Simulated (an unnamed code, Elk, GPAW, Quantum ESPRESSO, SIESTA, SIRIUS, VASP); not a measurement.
## BiTe: programs and potentials compared

```
Bi Te
1.0
     2.42271    1.39875    3.31729
    -2.42271    1.39875    3.31729
     0.00000   -2.79750    3.31729
Bi Te
1 1
Direct
  0.50449 0.49986 0.49761
  0.99451 0.00737 0.00473
```

The cell comes from a database or a generator and needn't be the stable form of this composition.

Atoms were shifted at random by some hundredths of an Å from the given cell, which wasn't relaxed again for these runs.

Alike in all runs: task single point; functional PBEsol; k mesh 7 × 7 × 7; occupations fermi-dirac, width 0.05 eV; no spin polarisation; no spin-orbit coupling. Pressure is positive in compression and, in plane waves, holds the error of the finite cutoff.

| program and potentials | plane-wave cutoff (eV) | notes | pressure (GPa) | largest force (eV/Å) | energy over the undisturbed cell (meV/atom) |
| --- | --- | --- | --- | --- | --- |
| Elk, all-electron APW+lo, large basis | - | - | - | 0.085 | - |
| SIRIUS, PseudoDojo 0.4.1 PBEsol standard (scalar relativistic) | 1102 | 15.5 valence electrons an atom on average | -2.22 | 0.087 | - |
| SIESTA, files PseudoDojo sr-pbesol-0.4.1-standard, DZP (energy shift 0.003 Ry; two zetas on semicore shells) | - | atomic basis; 15.5 valence electrons an atom on average | -1.41 | 0.117 | 1.40 |
| GPAW, PAW data sets generated for this functional | 600 | 10.5 valence electrons an atom on average | -2.49 | 0.082 | 0.99 |
| unnamed code, all-electron LAPW, scalar-relativistic | - | - | -2.26 | 0.084 | - |
| VASP, PBE PAW files Bi_d, Te, 520 eV | 520 | potentials made for PBE; 10.5 valence electrons an atom on average | -2.30 | 0.085 | - |
| Quantum ESPRESSO, PseudoDojo 0.4.1 SR PBEsol standard | 1088 | 15.5 valence electrons an atom on average | -2.22 | 0.087 | 1.05 |

Force on atom 1 (Bi), eV/Å:

```tsv
program and potentials	x	y	z
Elk, all-electron APW+lo, large basis	-0.074	-0.041	0.012
SIRIUS, PseudoDojo 0.4.1 PBEsol standard (scalar relativistic)	-0.075	-0.042	0.012
SIESTA, files PseudoDojo sr-pbesol-0.4.1-standard, DZP (energy shift 0.003 Ry; two zetas on semicore shells)	-0.101	-0.056	0.018
GPAW, PAW data sets generated for this functional	-0.071	-0.039	0.011
unnamed code, all-electron LAPW, scalar-relativistic	-0.073	-0.040	0.012
VASP, PBE PAW files Bi_d, Te, 520 eV	-0.073	-0.040	0.012
Quantum ESPRESSO, PseudoDojo 0.4.1 SR PBEsol standard	-0.075	-0.042	0.012
```

The pressure spans -2.49 (GPAW, PAW data sets generated for this functional) to -1.41 GPa (SIESTA, files PseudoDojo sr-pbesol-0.4.1-standard, DZP (energy shift 0.003 Ry; two zetas on semicore shells)), with all-electron results at -2.26. Rows in atomic bases carry the error of their basis and grid, which can be large.

The functional is the same throughout but for its coding, so the spread measures potentials, basis and numerics; runs on potential files found faulty are left out.

Cost of the runs:

|  | Elk | SIRIUS | SIESTA | GPAW | unnamed code | VASP | Quantum ESPRESSO |
| --- | --- | --- | --- | --- | --- | --- | --- |
| wall time | - | - | - | - | 102 s | - | - |
| run on | 2 threads | 1 thread | 1 thread | 1 thread | 1 thread | 1 core | 2 cores (one MPI rank each) |
| processor | Arm Neoverse V2 | Arm Neoverse V2 | Arm Neoverse V2 | Arm Neoverse V2 | Arm Neoverse V1 | Intel Xeon Platinum 8488C (Sapphire Rapids) | Arm Neoverse V2 |
| launch command | `OMP_NUM_THREADS=2 elk` | several commands | `siesta < BiTe.fdf > BiTe.out 2>&1` | `gpaw-setup -f PBEsol Bi Te; OMP_NUM_THREADS=1 python run.py` | `dft run input.yaml --threads 1 --pin off --max-ram 3072MiB --backend cpu --events-out ev --progress --plain --runs-dir out` | `mpirun -np 1 vasp_std > vasp.out` | `OMP_NUM_THREADS=1 mpirun -n 2 pw.x -nk 2 -in pw.in > pw.out` |

Each time is that of a single run on a host shared with other jobs, which can slow it. A time includes anything else that the run computed. The unnamed code was a development build. The version of Quantum ESPRESSO was 7.5.
